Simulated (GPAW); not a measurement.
# Ir (Fm-3m) in GPAW: further runs

The runs below take Ir through relaxation of cell and atoms, with PBEsol, PBEsol+D3.

Everything below comes from runs of GPAW 26.7.0. Logs are shortened: lines on timing, memory, paths and dates and some standing lists are left out, and cuts for length are marked. The log counts tension as positive stress, the text compression.

## (1) Starting point

It takes space group Fm-3m (No. 225, cubic). The conventional cell has a = 3.831 Å, b = 3.831 Å, c = 3.831 Å, α = 90.00°, β = 90.00°, γ = 90.00°. Ir (site symmetry m-3m) is surrounded by 12 Ir at 2.71 Å.

## (2) Relaxation of cell and atoms, PBEsol

Input file run.py:

```python
from ase import Atoms
from ase.filters import FrechetCellFilter
from ase.io import write
from ase.optimize import BFGS
from gpaw import GPAW, PW, setup_paths

setup_paths.insert(0, '.')

atoms = Atoms(['Ir'],
              cell=[[0.0, 1.9156, 1.9156],
                    [1.9156, 0.0, 1.9156],
                    [1.9156, 1.9156, 0.0]],
              scaled_positions=[[0.0, 0.0, 0.0]],
              pbc=True)

calc = GPAW(mode=PW(600),
            xc='PBEsol',
            kpts={'size': (12, 12, 12), 'gamma': True},
            occupations={'name': 'fermi-dirac', 'width': 0.05},
            nbands=16,
            convergence={'density': 1e-05, 'forces': 0.0001},
            maxiter=150,
            txt='gpaw.txt')
atoms.calc = calc
opt = BFGS(FrechetCellFilter(atoms), trajectory='relax.traj', logfile='-')
done = opt.run(fmax=0.02, steps=60)
calc.write('gs.gpw')
write('result.traj', atoms)
print('Converged:', done)
print('Cell:', atoms.cell.cellpar().round(4))
print('Volume:', round(atoms.get_volume(), 4))
print(atoms.get_scaled_positions().round(5))
```

Potentials or basis: PAW data sets generated in the run's folder for this functional, pw.

Launch:

```bash
> gpaw-setup -f PBEsol Ir
> OMP_NUM_THREADS=1 python run.py
```

gpaw.txt:

```text
__  _  _
 | _ |_)|_||  |
 |__||  | ||/\| - 26.7.0

Input parameters:
  mode=PW(ecut=600.0),
  convergence={'density': 1e-05, 'forces': 0.0001},
  kpts=MonkhorstPack(size=(12, 12, 12), gamma=True),
  maxiter=150,
  nbands=16,
  occupations=Occupations(name='fermi-dirac', width=0.05),
  xc=XC(name='PBEsol')

Diagonalizing LCAO Hamiltonian
Converting LCAO to pw mode

       Ir

Atoms  # Å, Bohr magnetons
|   | symbol |        x |        y |        z |    initial magnetic moments |
|---|--------|----------|----------|----------|-----------------------------|
| 0 |     Ir | 0.000000 | 0.000000 | 0.000000 | ( 0.0000,  0.0000,  0.0000) |

Unit cell  # Å
| periodic |        x |        y |        z |  lengths |    angles |
|----------|----------|----------|----------|----------|-----------|
|      yes | 0.000000 | 1.915600 | 1.915600 | 2.709068 | 60.000000 |
|      yes | 1.915600 | 0.000000 | 1.915600 | 2.709068 | 60.000000 |
|      yes | 1.915600 | 1.915600 | 0.000000 | 2.709068 | 60.000000 |

Number of symmetries: 48
Symmetry operations  # r_c * U_cc + t_c -> r_c
|    | kind |            matrix            |
|----|------|------------------------------|
|  0 |  σ   |  1, 0, 0,  1, 0,-1,  1,-1, 0 |
|  1 |  C2  |  1, 0, 0,  1,-1, 0,  1, 0,-1 |
|  2 |  E   |  1, 0, 0,  0, 1, 0,  0, 0, 1 |
|  3 |  σ   |  1, 0, 0,  0, 0, 1,  0, 1, 0 |
|  4 |  C4  |  1, 0,-1,  1, 0, 0,  1,-1, 0 |
|  5 |  S6  |  1, 0,-1,  1,-1, 0,  1, 0, 0 |
|  6 |  σ   |  1, 0,-1,  0, 1,-1,  0, 0,-1 |
|  7 |  C3  |  1, 0,-1,  0, 0,-1,  0, 1,-1 |
|  8 |  S6  |  1,-1, 0,  1, 0, 0,  1, 0,-1 |
|  9 |  C4  |  1,-1, 0,  1, 0,-1,  1, 0, 0 |
| 10 |  C3  |  1,-1, 0,  0,-1, 1,  0,-1, 0 |
| 11 |  σ   |  1,-1, 0,  0,-1, 0,  0,-1, 1 |
| 12 |  σ   |  0, 1, 0,  1, 0, 0,  0, 0, 1 |
| 13 |  C4  |  0, 1, 0,  0, 1,-1, -1, 1, 0 |
| 14 |  C3  |  0, 1, 0,  0, 0, 1,  1, 0, 0 |
| 15 |  S6  |  0, 1, 0, -1, 1, 0,  0, 1,-1 |
| 16 |  C2  |  0, 1,-1,  1, 0,-1,  0, 0,-1 |
| 17 |  σ   |  0, 1,-1,  0, 1, 0, -1, 1, 0 |
| 18 |  S4  |  0, 1,-1,  0, 0,-1,  1, 0,-1 |
| 19 |  C4  |  0, 1,-1, -1, 1, 0,  0, 1, 0 |
| 20 |  C3  |  0, 0, 1,  1, 0, 0,  0, 1, 0 |
| 21 |  σ   |  0, 0, 1,  0, 1, 0,  1, 0, 0 |
[... 168 lines left out ...]
| band index |      eig [eV] | occ [0-2] |
|------------|---------------|-----------|
|          0 |       -34.544 |     2.000 |
|          1 |       -34.544 |     2.000 |
|          2 |       -34.544 |     2.000 |
|          3 |         3.724 |     2.000 |
|          4 |        10.979 |     2.000 |
|          5 |        10.979 |     2.000 |
[... 8 lines left out ...]
|         14 |        48.826 |     0.000 |
|         15 |        48.826 |     0.000 |

No gap
No difference between direct/indirect transitions

Stress tensor  # eV/Ang^3
|         x |         y |        z |
|-----------|-----------|----------|
|  0.012345 | -0.000000 | 0.000000 |
| -0.000000 |  0.012345 | 0.000000 |
|  0.000000 |  0.000000 | 0.012345 |

Forces  # eV/Ang
|       x |        y |       z |
|---------|----------|---------|
| 0.00000 | -0.00000 | 0.00000 |  # Ir   0

Interpolating wave functions to new cell

       Ir

Atoms  # Å, Bohr magnetons
|   | symbol |        x |         y |        z |    initial magnetic moments |
|---|--------|----------|-----------|----------|-----------------------------|
| 0 |     Ir | 0.000000 | -0.000000 | 0.000000 | ( 0.0000,  0.0000,  0.0000) |

Unit cell  # Å
| periodic |         x |         y |         z |  lengths |    angles |
|----------|-----------|-----------|-----------|----------|-----------|
|      yes | -0.000000 |  1.910857 |  1.910857 | 2.702359 | 60.000000 |
|      yes |  1.910857 | -0.000000 |  1.910857 | 2.702359 | 60.000000 |
|      yes |  1.910857 |  1.910857 | -0.000000 | 2.702359 | 60.000000 |

Number of symmetries: 48
Symmetry operations  # r_c * U_cc + t_c -> r_c
|    | kind |            matrix            |
|----|------|------------------------------|
|  0 |  σ   |  1, 0, 0,  1, 0,-1,  1,-1, 0 |
|  1 |  C2  |  1, 0, 0,  1,-1, 0,  1, 0,-1 |
|  2 |  E   |  1, 0, 0,  0, 1, 0,  0, 0, 1 |
|  3 |  σ   |  1, 0, 0,  0, 0, 1,  0, 1, 0 |
|  4 |  C4  |  1, 0,-1,  1, 0, 0,  1,-1, 0 |
|  5 |  S6  |  1, 0,-1,  1,-1, 0,  1, 0, 0 |
|  6 |  σ   |  1, 0,-1,  0, 1,-1,  0, 0,-1 |
|  7 |  C3  |  1, 0,-1,  0, 0,-1,  0, 1,-1 |
|  8 |  S6  |  1,-1, 0,  1, 0, 0,  1, 0,-1 |
|  9 |  C4  |  1,-1, 0,  1, 0,-1,  1, 0, 0 |
| 10 |  C3  |  1,-1, 0,  0,-1, 1,  0,-1, 0 |
| 11 |  σ   |  1,-1, 0,  0,-1, 0,  0,-1, 1 |
| 12 |  σ   |  0, 1, 0,  1, 0, 0,  0, 0, 1 |
| 13 |  C4  |  0, 1, 0,  0, 1,-1, -1, 1, 0 |
| 14 |  C3  |  0, 1, 0,  0, 0, 1,  1, 0, 0 |
| 15 |  S6  |  0, 1, 0, -1, 1, 0,  0, 1,-1 |
| 16 |  C2  |  0, 1,-1,  1, 0,-1,  0, 0,-1 |
| 17 |  σ   |  0, 1,-1,  0, 1, 0, -1, 1, 0 |
| 18 |  S4  |  0, 1,-1,  0, 0,-1,  1, 0,-1 |
| 19 |  C4  |  0, 1,-1, -1, 1, 0,  0, 1, 0 |
| 20 |  C3  |  0, 0, 1,  1, 0, 0,  0, 1, 0 |
| 21 |  σ   |  0, 0, 1,  0, 1, 0,  1, 0, 0 |
[... 128 lines left out ...]
convergence criteria:
- Maximum integral of absolute [dens]ity change: 1e-05 electrons / valence electron
- Maximum change in the atomic [forces] across last 2 cycles: 0.0001 eV/Ang OR
Maximum error relative to the maximum force is below inf
- Maximum [total energy] change in last 3 cyles: 0.0005 eV / valence electron
- Maximum integral of absolute [eigenst]ate change: 4e-08 eV^2 / valence electron
maximum number of iterations: 150

SCF iterations
|iter     | |      energy | eigst |  dens |force |
|---------|-|-------------|-------|-------|------|
|iter:   1| |  -10.369880 | -2.57 |       |      |
|iter:   2| |  -10.369430 | -5.54 | -2.32 |      |
|iter:   3| |  -10.367783c| -4.48 | -2.37 |      |
|iter:   4| |  -10.367845c| -5.51 | -3.25 |      |
|iter:   5| |  -10.367882c| -5.30 | -3.56 |      |
|iter:   6| |  -10.367881c| -8.27c| -4.61 |      |
|iter:   7| |  -10.367881c| -7.79c| -4.97 |      |
|iter:   8| |  -10.367881c| -8.90c| -6.50c|      |
|iter:   9| |  -10.367881c| -9.66c| -6.97c|-24.88c|

Converged in 9 steps
Energy contributions relative to reference atoms: (reference = -484347.881821)

Energy contributions:
  Kinetic:           4.156107
  Coulomb:          -3.632163
  Zero:             -0.245333
  External:          0.000000
  Xc:              -10.644175
  Entropy:          -0.004637
  Spinorbit:         0.000000
  ----------------------------
  Free energy:     -10.370200
  Extrapolated:    -10.367881

dipole moment: (-13.905604, -13.905604, -13.905604)  # |e|*Ang

Fermi level: 15.104
Eigenvalues  # (at kpt = [-0.000, -0.000, -0.000])
| band index |      eig [eV] | occ [0-2] |
|------------|---------------|-----------|
|          0 |       -34.396 |     2.000 |
|          1 |       -34.396 |     2.000 |
|          2 |       -34.396 |     2.000 |
|          3 |         3.807 |     2.000 |
|          4 |        11.097 |     2.000 |
|          5 |        11.097 |     2.000 |
[... 8 lines left out ...]
|         14 |        49.171 |     0.000 |
|         15 |        49.171 |     0.000 |

No gap
No difference between direct/indirect transitions

Stress tensor  # eV/Ang^3
|         x |         y |         z |
|-----------|-----------|-----------|
| -0.005550 | -0.000000 |  0.000000 |
| -0.000000 | -0.005550 |  0.000000 |
|  0.000000 |  0.000000 | -0.005550 |

Forces  # eV/Ang
|       x |        y |       z |
|---------|----------|---------|
| 0.00000 | -0.00000 | 0.00000 |  # Ir   0

Interpolating wave functions to new cell

       Ir

Atoms  # Å, Bohr magnetons
|   | symbol |        x |        y |        z |    initial magnetic moments |
|---|--------|----------|----------|----------|-----------------------------|
| 0 |     Ir | 0.000000 | 0.000000 | 0.000000 | ( 0.0000,  0.0000,  0.0000) |

Unit cell  # Å
| periodic |        x |         y |         z |  lengths |    angles |
|----------|----------|-----------|-----------|----------|-----------|
|      yes | 0.000000 |  1.912319 |  1.912319 | 2.704427 | 60.000000 |
|      yes | 1.912319 | -0.000000 |  1.912319 | 2.704427 | 60.000000 |
|      yes | 1.912319 |  1.912319 | -0.000000 | 2.704427 | 60.000000 |

Number of symmetries: 48
Symmetry operations  # r_c * U_cc + t_c -> r_c
|    | kind |            matrix            |
|----|------|------------------------------|
|  0 |  σ   |  1, 0, 0,  1, 0,-1,  1,-1, 0 |
|  1 |  C2  |  1, 0, 0,  1,-1, 0,  1, 0,-1 |
|  2 |  E   |  1, 0, 0,  0, 1, 0,  0, 0, 1 |
|  3 |  σ   |  1, 0, 0,  0, 0, 1,  0, 1, 0 |
|  4 |  C4  |  1, 0,-1,  1, 0, 0,  1,-1, 0 |
|  5 |  S6  |  1, 0,-1,  1,-1, 0,  1, 0, 0 |
|  6 |  σ   |  1, 0,-1,  0, 1,-1,  0, 0,-1 |
|  7 |  C3  |  1, 0,-1,  0, 0,-1,  0, 1,-1 |
|  8 |  S6  |  1,-1, 0,  1, 0, 0,  1, 0,-1 |
|  9 |  C4  |  1,-1, 0,  1, 0,-1,  1, 0, 0 |
| 10 |  C3  |  1,-1, 0,  0,-1, 1,  0,-1, 0 |
| 11 |  σ   |  1,-1, 0,  0,-1, 0,  0,-1, 1 |
| 12 |  σ   |  0, 1, 0,  1, 0, 0,  0, 0, 1 |
| 13 |  C4  |  0, 1, 0,  0, 1,-1, -1, 1, 0 |
| 14 |  C3  |  0, 1, 0,  0, 0, 1,  1, 0, 0 |
| 15 |  S6  |  0, 1, 0, -1, 1, 0,  0, 1,-1 |
| 16 |  C2  |  0, 1,-1,  1, 0,-1,  0, 0,-1 |
| 17 |  σ   |  0, 1,-1,  0, 1, 0, -1, 1, 0 |
| 18 |  S4  |  0, 1,-1,  0, 0,-1,  1, 0,-1 |
| 19 |  C4  |  0, 1,-1, -1, 1, 0,  0, 1, 0 |
| 20 |  C3  |  0, 0, 1,  1, 0, 0,  0, 1, 0 |
| 21 |  σ   |  0, 0, 1,  0, 1, 0,  1, 0, 0 |
[... 166 lines left out ...]
| band index |      eig [eV] | occ [0-2] |
|------------|---------------|-----------|
|          0 |       -34.442 |     2.000 |
|          1 |       -34.442 |     2.000 |
|          2 |       -34.442 |     2.000 |
|          3 |         3.782 |     2.000 |
|          4 |        11.060 |     2.000 |
|          5 |        11.060 |     2.000 |
[... 8 lines left out ...]
|         14 |        49.064 |     0.000 |
|         15 |        49.064 |     0.000 |

No gap
No difference between direct/indirect transitions

Stress tensor  # eV/Ang^3
|        x |         y |         z |
|----------|-----------|-----------|
| 0.000048 |  0.000000 |  0.000000 |
| 0.000000 |  0.000048 | -0.000000 |
| 0.000000 | -0.000000 |  0.000048 |

Forces  # eV/Ang
|       x |       y |       z |
|---------|---------|---------|
| 0.00000 | 0.00000 | 0.00000 |  # Ir   0

# Writing to gs.gpw (mode='')
```

Run time: 27 s. Hardware: 1 thread of Arm Neoverse V1, shared host; peak memory 0.16 GiB.

Results:

```
Free energy                            : -10.3703 eV
Relaxed volume                         : 13.99 Å³/atom
Relaxed cell                           : a = 2.704 Å, b = 2.704 Å, c = 2.704 Å, α = 60.00°, β = 60.00°, γ = 60.00°
Space group after relaxing (to 0.05 Å) : Fm-3m (No. 225)
Energy gained by relaxing              : 0.4 meV/atom
Ionic steps                            : 3
Pressure after relaxing                : 0.0 GPa
Band gap on the k mesh                 : none (metal or under the smearing width)
```

Step by step:
```
step  energy change (eV)  largest force (eV/Å)  pressure (GPa)  volume (Å³)
   1              0.0000                0.0000           -1.98        14.06
   2             -0.0003                0.0000            0.89        13.95
   3             -0.0004                0.0000           -0.01        13.99
```

Final structure:
```
Ir
1.0
     0.00000    1.91232    1.91232
     1.91232    0.00000    1.91232
     1.91232    1.91232    0.00000
Ir
1
Cartesian
  0.0000 0.0000 0.0000
```

Caveat: the real-space grid changes only in steps as the cell moves.

## (3) Relaxation of cell and atoms, PBEsol+D3

Changes to run.py since step 2:

```diff
@@ -1,2 +1,3 @@
 from ase import Atoms
+from ase.calculators.mixing import SumCalculator
 from ase.filters import FrechetCellFilter
@@ -4,2 +5,3 @@
 from ase.optimize import BFGS
+from dftd3.ase import DFTD3
 from gpaw import GPAW, PW, setup_paths
@@ -23,3 +25,3 @@
             txt='gpaw.txt')
-atoms.calc = calc
+atoms.calc = SumCalculator([calc, DFTD3(method='pbesol', damping='d3zero')])
 opt = BFGS(FrechetCellFilter(atoms), trajectory='relax.traj', logfile='-')
```

Potentials or basis: PAW data sets generated in the run's folder for this functional, pw.

Launch:

```bash
> gpaw-setup -f PBEsol Ir
> OMP_NUM_THREADS=1 python run.py
```

gpaw.txt:

```text
__  _  _
 | _ |_)|_||  |
 |__||  | ||/\| - 26.7.0

Input parameters:
  mode=PW(ecut=600.0),
  convergence={'density': 1e-05, 'forces': 0.0001},
  kpts=MonkhorstPack(size=(12, 12, 12), gamma=True),
  maxiter=150,
  nbands=16,
  occupations=Occupations(name='fermi-dirac', width=0.05),
  xc=XC(name='PBEsol')

Diagonalizing LCAO Hamiltonian
Converting LCAO to pw mode

       Ir

Atoms  # Å, Bohr magnetons
|   | symbol |        x |        y |        z |    initial magnetic moments |
|---|--------|----------|----------|----------|-----------------------------|
| 0 |     Ir | 0.000000 | 0.000000 | 0.000000 | ( 0.0000,  0.0000,  0.0000) |

Unit cell  # Å
| periodic |        x |        y |        z |  lengths |    angles |
|----------|----------|----------|----------|----------|-----------|
|      yes | 0.000000 | 1.915600 | 1.915600 | 2.709068 | 60.000000 |
|      yes | 1.915600 | 0.000000 | 1.915600 | 2.709068 | 60.000000 |
|      yes | 1.915600 | 1.915600 | 0.000000 | 2.709068 | 60.000000 |

Number of symmetries: 48
Symmetry operations  # r_c * U_cc + t_c -> r_c
|    | kind |            matrix            |
|----|------|------------------------------|
|  0 |  σ   |  1, 0, 0,  1, 0,-1,  1,-1, 0 |
|  1 |  C2  |  1, 0, 0,  1,-1, 0,  1, 0,-1 |
|  2 |  E   |  1, 0, 0,  0, 1, 0,  0, 0, 1 |
|  3 |  σ   |  1, 0, 0,  0, 0, 1,  0, 1, 0 |
|  4 |  C4  |  1, 0,-1,  1, 0, 0,  1,-1, 0 |
[... 471 lines left out ...]

Unit cell  # Å
| periodic |        x |        y |         z |  lengths |    angles |
|----------|----------|----------|-----------|----------|-----------|
|      yes | 0.000000 | 1.899019 |  1.899019 | 2.685618 | 60.000000 |
|      yes | 1.899019 | 0.000000 |  1.899019 | 2.685618 | 60.000000 |
|      yes | 1.899019 | 1.899019 | -0.000000 | 2.685618 | 60.000000 |

Number of symmetries: 48
Symmetry operations  # r_c * U_cc + t_c -> r_c
|    | kind |            matrix            |
|----|------|------------------------------|
|  0 |  σ   |  1, 0, 0,  1, 0,-1,  1,-1, 0 |
|  1 |  C2  |  1, 0, 0,  1,-1, 0,  1, 0,-1 |
|  2 |  E   |  1, 0, 0,  0, 1, 0,  0, 0, 1 |
|  3 |  σ   |  1, 0, 0,  0, 0, 1,  0, 1, 0 |
|  4 |  C4  |  1, 0,-1,  1, 0, 0,  1,-1, 0 |
|  5 |  S6  |  1, 0,-1,  1,-1, 0,  1, 0, 0 |
|  6 |  σ   |  1, 0,-1,  0, 1,-1,  0, 0,-1 |
|  7 |  C3  |  1, 0,-1,  0, 0,-1,  0, 1,-1 |
|  8 |  S6  |  1,-1, 0,  1, 0, 0,  1, 0,-1 |
[... 149 lines left out ...]
SCF iterations
|iter     | |      energy | eigst |  dens |force |
|---------|-|-------------|-------|-------|------|
|iter:   1| |  -10.365335 | -1.98 |       |      |
|iter:   2| |  -10.364214 | -5.06 | -2.13 |      |
|iter:   3| |  -10.359944c| -4.07 | -2.17 |      |
|iter:   4| |  -10.360090c| -5.10 | -3.04 |      |
|iter:   5| |  -10.360176c| -4.89 | -3.36 |      |
|iter:   6| |  -10.360176c| -7.80c| -4.50 |      |
|iter:   7| |  -10.360176c| -7.70c| -4.78 |      |
|iter:   8| |  -10.360176c| -8.94c| -6.20c|      |
|iter:   9| |  -10.360176c| -9.76c| -6.65c|-25.62c|

Converged in 9 steps
Energy contributions relative to reference atoms: (reference = -484347.881821)

Energy contributions:
  Kinetic:           7.220941
  Coulomb:          -6.246903
  Zero:             -0.254239
  External:          0.000000
  Xc:              -11.077734
  Entropy:          -0.004480
  Spinorbit:         0.000000
  ----------------------------
  Free energy:     -10.362416
  Extrapolated:    -10.360176
[... 24 lines left out ...]
No gap
No difference between direct/indirect transitions

Stress tensor  # eV/Ang^3
|         x |         y |         z |
|-----------|-----------|-----------|
| -0.053410 | -0.000000 |  0.000000 |
| -0.000000 | -0.053410 |  0.000000 |
|  0.000000 |  0.000000 | -0.053410 |

Forces  # eV/Ang
|       x |        y |        z |
|---------|----------|----------|
| 0.00000 | -0.00000 | -0.00000 |  # Ir   0

# Writing to gs.gpw (mode='')
```

stdout:

```text
Step          Energy          fmax
BFGS:    0      -10.944399        0.893703
BFGS:    1      -10.953559        0.418750
BFGS:    2      -10.956143        0.016451
Converged: True
Cell: [ 2.6856  2.6856  2.6856 60.     60.     60.    ]
Volume: 13.6968
[[0. 0. 0.]]
```

It took 30 s on 1 thread of Arm Neoverse V1, shared host; peak memory 0.17 GiB.

What came out:

| Property | Result |
| --- | --- |
| Free energy | -10.9584 eV |
| Relaxed volume | 13.70 Å³/atom |
| Relaxed cell | a = 2.686 Å, b = 2.686 Å, c = 2.686 Å, α = 60.00°, β = 60.00°, γ = 60.00° |
| Space group after relaxing (to 0.05 Å) | Fm-3m (No. 225) |
| Energy gained by relaxing | 11.7 meV/atom |
| Ionic steps | 3 |
| Pressure after relaxing | -0.2 GPa |
| Band gap on the k mesh | none (metal or under the smearing width) |
| Dispersion energy per atom | -0.596 eV |

Step by step:
| step | energy change (eV) | largest force (eV/Å) | pressure (GPa) | volume (Å³) |
| --- | --- | --- | --- | --- |
| 1 | 0.0000 | 0.0000 | -10.18 | 14.06 |
| 2 | -0.0092 | 0.0000 | 4.96 | 13.53 |
| 3 | -0.0117 | 0.0000 | -0.19 | 13.70 |

Final structure:
```yaml
crystal:
  lattice:
    - [0.00000, 1.89902, 1.89902]
    - [1.89902, 0.00000, 1.89902]
    - [1.89902, 1.89902, 0.00000]
  atoms:
    - { symbol: Ir, position: [0.00000, 0.00000, 0.00000] }
```

Levels at points of the mesh, in eV from the Fermi level:
| k point | band 4 | band 5 | band 6 | band 7 | band 8 | band 9 | band 10 | band 11 |
| --- | --- | --- | --- | --- | --- | --- | --- | --- |
| (0.00, 0.00, 0.00) | -11.50 | -4.12 | -4.12 | -4.12 | -1.29 | -1.29 | 13.82 | 19.64 |
| (0.50, 0.50, 0.00) | -8.33 | -7.73 | 0.90 | 1.54 | 1.54 | 1.61 | 10.96 | 11.64 |
| (0.50, 0.50, 0.50) | -8.47 | -4.24 | -4.24 | -0.93 | 0.92 | 0.92 | 7.59 | 13.40 |

Caveat: the real-space grid changes only in steps as the cell moves; pairwise dispersion overbinds metals, which lowers pressure and volume. Spin-orbit coupling is left out, which matters for the levels of Ir.
